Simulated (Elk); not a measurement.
PrBi under changes of volume

One of the cells (33.511 Å³/atom); the others are scaled copies at fixed shape and fractional positions:

```
CELL_PARAMETERS angstrom
0.00000 3.22400 3.22400
3.22400 0.00000 3.22400
3.22400 3.22400 0.00000
ATOMIC_POSITIONS crystal
Bi 0.50000 0.50000 0.50000
Pr 0.00000 0.00000 0.00000
```

| Item | Value |
| --- | --- |
| Program | Elk 11.2.3 (patched build) |
| Functional | PBEsol |
| Potentials or basis | APW+lo converged |
| rgkmax | 10 |
| k mesh | 7 × 7 × 7 |
| Occupations | fermi-dirac, width 0.05 eV |
| Spin | collinear spin, ferromagnetic start |
| Seed fields in the spheres | [0.0, 2.0] a.u. |

```csv
volume (Å³/atom),energy over the lowest point (meV/atom),moment (μB per cell)
31.500,84.40,1.99
32.170,4.10,2.00
32.841,0.00,2.01
33.511,16.12,2.01
34.181,20.01,2.02
34.851,?,?
35.521,21.69,2.05
```

**Question.** What does the run at 34.851 Å³/atom give?

**Answer.** Energy over the lowest point 98.19 meV/atom; moment 2.03 μB per cell.

The energies don't lie on one smooth curve, so no fit is given. The run at 35.521 Å³/atom lies farthest off, from a change of basis, grid or state.

Energies are extrapolated to zero smearing.

Caveats: no other magnetic states were tried; the magnetic or orbital state may not be the lowest; without U or exact exchange the f levels are misplaced, which can close gaps and shift moments and volumes; some core charge leaks from the spheres.

Cost: 7 timed runs behind this (PBEsol equation of state; inputs of 2 atoms) needed 80 s to 2.2 min of wall time each (median 95 s), on 4 threads of Intel Xeon Platinum 8175M (Skylake/Cascade Lake). Launch command: `OMP_NUM_THREADS=4 elk`. The hosts were shared, so the times are rough.
